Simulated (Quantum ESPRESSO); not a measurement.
CdTe:

```xyz
4
Lattice="4.6333 0.0000 0.0000 -2.3166 4.0125 0.0000 0.0000 0.0000 7.6024" Properties=species:S:1:pos:R:3 pbc="T T T"
Te    2.3166    1.3375    6.6494
Te    0.0000    2.6750    2.8481
Cd    2.3166    1.3375    3.8040
Cd    0.0000    2.6750    0.0028
```

Measurements of this composition are mostly on another form, of space group No. 216.

| Property | Result |
| --- | --- |
| Program | Quantum ESPRESSO 7.5 |
| Task | single point |
| Functional | PBE |
| Potentials or basis | SSSP 1.3 efficiency PBE |
| Cutoff | 816 eV |
| Density cutoff | 6531 eV |
| k mesh | 7 × 7 × 4 |
| Occupations | fermi-dirac, width 0.05 eV |
| Spin | no spin polarisation |

On this cell: pressure 1.0 GPa; largest force under 0.003 eV/Å; band gap on the k mesh 0.69 eV, direct.

The same run follows on a disturbed copy (atoms moved at random, drawn with an rms of 0.05 Å):

```
CELL_PARAMETERS angstrom
4.63327 0.00000 0.00000
-2.31663 4.01253 0.00000
0.00000 0.00000 7.60243
ATOMIC_POSITIONS crystal
Te 0.66062 0.33362 0.87128
Te 0.33317 0.66559 0.37525
Cd 0.67246 0.32369 0.50309
Cd 0.33344 0.67466 0.99884
```

Problem. What changes?

Solution. The energy moves by +3.5 meV/atom; pressure 1.1 GPa; largest force 0.283 eV/Å; band gap on the k mesh 0.65 eV, direct.

Forces on the atoms (eV/Å):
```
Te   0.054  0.129  0.220
Te   0.167 -0.131 -0.098
Cd  -0.169  0.125 -0.189
Cd  -0.052 -0.123  0.068
```

Stress tensor (GPa, compression positive):
```
 0.65  0.13 -0.22
 0.13  1.29  0.01
-0.22  0.01  1.30
```

Caveats: spin-orbit coupling is left out, which moves the levels of the heavy elements.

Cost: of two timed runs behind this (PBE single point; inputs of 4 atoms), the shorter needed 2.3 min of wall time and the longer 8.2 min, on one thread of Arm Neoverse V1. Launch command of the longer: `OMP_NUM_THREADS=1 pw.x -in pw.in > pw.out`. The hosts were shared with other jobs, which can slow a run.
